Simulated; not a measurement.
# GaN: stationary points along a deformation path

All numbers below come from an electronic-structure code, DFT LDA, scalar-relativistic, plane waves, PAW. The runs took a 420 eV cutoff, a Γ-centred 12×12×12 mesh and Gaussian smearing (0.05 eV). No spin polarisation. Energies are free energies at this smearing, counted from the undisturbed cell; pressure is positive in compression.

The undisturbed cell (as given, not relaxed at this level; it stands at -6.5 GPa; this zinc-blende form isn't the usual structure):

```yaml
crystal:
  lattice:
    - [0.00000, 2.25350, 2.25350]
    - [2.25350, 0.00000, 2.25350]
    - [2.25350, 2.25350, 0.00000]
  atoms:
    - { symbol: Ga, position: [0.00000, 0.00000, 0.00000] }
    - { symbol: N, position: [0.75000, 0.75000, 0.75000] }
```

At fixed volume and fractional coordinates, lengths along (0.577, 0.577, 0.577) are scaled against those across it; ρ is that ratio over its starting value. V = 11.444 Å³/atom. Δσ is the stress along the axis less the mean stress across it (compression positive).

| ρ | ΔE (meV/atom) | Δσ (GPa) | space group |
| --- | --- | --- | --- |
| 0.500 | 7089.4 | 546.26 | R3m |
| 0.710 | 1310.7 | 181.13 | R3m |
| 1.000 | 0.0 | 0.00 | F-43m |
| 1.410 | 845.4 | -90.32 | R3m |
| 2.000 | 2424.1 | -88.84 | R3m |

Q: How does the stress give the slope of the energy, and where is the energy stationary?

A: Along the path d ln(length) is 2/3 d ln ρ on the axis and −1/3 d ln ρ across it, so dE/d ln ρ = −(2/3) V Δσ: the energy falls with ρ where Δσ is positive. Δσ vanishes or changes sign at ρ = 1.000 (F-43m), a minimum at 0.0 meV/atom. Pairs of stationary points between two samples would go unseen, and could change a minimum read from distant neighbours into a maximum. At ρ = 1.000 the cell is cubic, where symmetry alone makes the stress isotropic and the slope zero.

Forces appear on the atoms along this scan, and letting them relax would lower the energy and soften the response. The gap closes along the scan, which can put kinks into the curve.

Run times: 5 of the runs behind this (LDA single point; inputs of 2 atoms) needed 5.5 to 17 s of wall time each (median 9.8 s), on one thread (processor not recorded). Launch command: `dft run input.yaml --threads 1 --pin off --max-ram 1228MiB --backend cpu --events-out ev --progress --plain --runs-dir out`. The program was a development build.
